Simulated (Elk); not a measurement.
MnS: interstitial moment against volume per atom

All-electron APW+lo DFT of a crystal at fixed atoms; charges and moments inside the muffin-tin spheres and between them, moments signed along the start. The results are calculated, by Elk 11.2.3 patched.

Cell of the first row (space group Fm-3m, No. 225):
```
CELL_PARAMETERS angstrom
0.00000 2.57690 2.57690
2.57690 0.00000 2.57690
2.57690 2.57690 0.00000
ATOMIC_POSITIONS crystal
Mn 0.00000 0.00000 0.00000
S 0.50000 0.50000 0.50000
```

Settings of every row: method all-electron APW+lo; functional PBE; relativity scalar; k mesh 11x11x11; filling fermi-dirac; smearing width 0.0544 eV; radius times cutoff 8; density cutoff 16 1/bohr; wave l max 10; potential l max 7; inner l max 3; radial mesh scale 2; empty states per atom 8; radial step 4; loop limit 120; seed field 0.5 atomic units; point nuclei yes; added local orbitals none.

Atom:
| element | start moment (sign of the seed field) | sphere radius (Å) |
| --- | --- | --- |
| Mn | 1 | 1.2541 |
| S | 0 | 1.1483 |

Limits: a known weakness of the program can leave such a cell on a higher state; few empty states for spin; stock basis, no local orbital for empty d or f shells; with one magnetic atom in the cell only parallel moments are possible.

| row | volume per atom (Å³) | interstitial moment (bohr magneton) | cell moment (bohr magneton) | interstitial charge (electrons) |
| --- | --- | --- | --- | --- |
| 1 | 17.113 | 0.278 | 4.594 | 3.0319 |
| 2 | 17.469 | 0.292 | 4.663 | 3.0672 |
| 3 | 17.826 | 0.304 | 4.723 | 3.1003 |
| 4 | 18.182 | 0.315 | 4.772 | 3.1316 |
| 5 | 18.539 | ? | ? | ? |

Question: what interstitial moment should row 5 give?

Worked fit of interstitial moment. Take t = volume per atom − 18, in Å³. The shown rows have t = -0.887, -0.531, -0.174, 0.182. Their means are -0.3525 and 0.2972 bohr magneton; the sums about the means are S_tt = 0.6351 and S_ty = 0.02192, whose ratio is the slope. Least squares give interstitial moment = 0.3094 + 0.0345 × t bohr magneton. The rows lie off it by -0.001, 0.001, 0.001, -0.001. The withheld row has t = 0.539, so the fit gives 0.3094 + 0.0345 × (0.539) = 0.328 bohr magneton.

The calculation gave 0.323 bohr magneton. The fit lies 0.005 bohr magneton (1.5 % of the value, 11 % of the column's range) above it; its largest miss of a shown row is 0.001 bohr magneton. This row lies beyond the range of the fit.

The other values of row 5: cell moment 4.81 bohr magneton; interstitial charge 3.1612 electrons.

Run times: 5 timed runs behind this (inputs of 2 atoms) took 80 s to 2.2 min of wall time each (median 2.1 min), on one thread (processor not recorded).
